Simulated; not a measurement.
TaCuN2:

```xyz
4
Lattice="1.5680 0.9053 5.8127 -1.5680 0.9053 5.8127 0.0000 -1.8106 5.8127" Properties=species:S:1:pos:R:3 pbc="T T T"
Ta    0.0000    0.0000    8.7190
Cu    0.0000    0.0000    0.0000
N     0.0000    0.0000   15.3629
N     0.0000    0.0000    2.0751
```

Base run:

```yaml
Program: an electronic-structure code
Functional: LDA
Potentials_or_basis: built-in PAW
Cutoff: "420 eV (not typed: the program's choice for these potentials)"
k_mesh: 10 × 10 × 10
Occupations: fermi-dirac, width 0.05 eV
Spin: no spin polarisation
```

Its results: band gap on the k mesh 0.92 eV, indirect (least direct gap 1.38 eV); pressure 12.5 GPa; largest force 6.309 eV/Å.

**Question.** The run is repeated on the same cell with these changes: functional from LDA to PBEsol. What comes out?

**Answer.** Band gap on the k mesh 0.94 eV, indirect (least direct gap 1.38 eV); pressure 17.6 GPa; largest force 6.408 eV/Å.

PBEsol binds less tightly than LDA, so the same cell stands under more pressure.

Caveats: the k mesh misses the band edges, so the gap on the mesh is wider than the one along the path; spin-orbit coupling is left out, which moves the levels of the heavy elements; the PAW data sets come from PBE, with cores solved anew for the run's functional, which leaves a small shift of forces and pressure; forces of over 1 eV/Å show positions far from the minimum, so gaps and moduli don't describe the material at rest.

Wall-clock times with 4 atoms in the input: PBEsol band structure, 9.3 s on 2 threads of Intel Xeon at 2.7 GHz; LDA band structure, 11 s on one thread of Intel Xeon at 2.3 GHz. Launch command of the longer: `dft run input.yaml --threads 1 --pin off --max-ram 3584MiB --backend cpu --events-out ev --progress --plain --runs-dir out`. This isn't a like-for-like benchmark. The hosts were shared with other jobs. The program was a development build.
